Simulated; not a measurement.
The system is BaO.

```
CELL_PARAMETERS angstrom
0.00000 2.75000 2.75000
2.75000 0.00000 2.75000
2.75000 2.75000 0.00000
ATOMIC_POSITIONS crystal
Ba 0.00000 0.00000 0.00000
O 0.50000 0.50000 0.50000
```

Base run:

```yaml
Program: an electronic-structure code
Functional: revPBE
Potentials_or_basis: built-in PAW
Cutoff: "420 eV (not typed: the program's choice for these potentials)"
k_mesh: 8 × 8 × 8
Occupations: fermi-dirac, width 0.05 eV
Spin: no spin polarisation
```

Its results: band gap on the k mesh 2.06 eV, direct; pressure 4.9 GPa.

**Question.** After a change of settings the same cell gave: band gap on the k mesh 1.83 eV, direct; pressure -2.9 GPa. Which change was it?
A. functional from revPBE to r2SCAN; cutoff from 420 eV (not typed: the program's choice for these potentials) to 500 eV (not typed: the program's choice for these potentials)
B. functional from revPBE to BLYP
C. functional from revPBE to PBE
D. functional from revPBE to LDA

**Answer.** D.

LDA binds more tightly than revPBE, so the same cell stands under less pressure.

Caveats: spin-orbit coupling is left out, which moves the levels of the heavy elements; the PAW data sets come from PBE, with cores solved anew for the run's functional, which leaves a small shift of forces and pressure.

Timing: 11 timed runs behind this (inputs of 2 atoms) took 0.3 to 1.9 s of wall time each (median 0.78 s), on 2 threads of various AMD EPYC, Arm Neoverse and Intel Xeon processors. Of these: BLYP band structure, 0.62 s; LDA band structure, 1.9 s. Each time covers all that its run computed. The hosts were shared, so the times are rough. The program was a development build.
